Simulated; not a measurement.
Level of theory: DFT PBE, scalar-relativistic, plane waves, PAW. All cells share a 420 eV cutoff and Γ-centred k meshes spaced at most about 0.3 Å⁻¹ (about 0.25 or finer for metals, 2π included). Spin is collinear.

All energies are static (0 K, no zero-point motion).

Question: Order these relaxed structures of FeNi3 by energy, lowest first, with the energy over the lowest of them.
A.
(parallel moments up to 2.9 μB)
```cif
data_structure
_symmetry_space_group_name_H-M 'Pm-3m'
_symmetry_Int_Tables_number 221
_cell_length_a 3.5437
_cell_length_b 3.5437
_cell_length_c 3.5437
_cell_angle_alpha 90.000
_cell_angle_beta 90.000
_cell_angle_gamma 90.000
_cell_volume 44.50
loop_
_atom_site_label
_atom_site_type_symbol
_atom_site_symmetry_multiplicity
_atom_site_Wyckoff_symbol
_atom_site_fract_x
_atom_site_fract_y
_atom_site_fract_z
_atom_site_occupancy
Fe1 Fe 1 a 0.00000 0.00000 0.00000 1
Ni1 Ni 3 c 0.00000 0.50000 0.50000 1
```

B.
(parallel moments up to 2.7 μB)
```cif
data_structure
_symmetry_space_group_name_H-M 'P6/mmm'
_symmetry_Int_Tables_number 191
_cell_length_a 4.8478
_cell_length_b 4.8478
_cell_length_c 2.3862
_cell_angle_alpha 90.000
_cell_angle_beta 90.000
_cell_angle_gamma 120.000
_cell_volume 48.57
loop_
_atom_site_label
_atom_site_type_symbol
_atom_site_symmetry_multiplicity
_atom_site_Wyckoff_symbol
_atom_site_fract_x
_atom_site_fract_y
_atom_site_fract_z
_atom_site_occupancy
Fe1 Fe 1 b 0.00000 0.00000 0.50000 1
Ni1 Ni 3 g 0.50000 0.00000 0.50000 1
```

Answer: A (0 meV/atom), B (495 meV/atom). Forms: A Cu3Au (L1_2) type, Pm-3m; B P6/mmm. Counting all near atoms (those within 1.25 times the shortest distance at each site): A has Fe 12, Ni 12; B has Fe 8, Ni 8. Origin: A, reached from a cell as deposited in COD, among other starts; B, invented.

Another magnetic order may lie lower. Cells relaxed within their symmetry can be saddle points. Some types were kept out of the candidates beforehand, so the set may lack a known form.
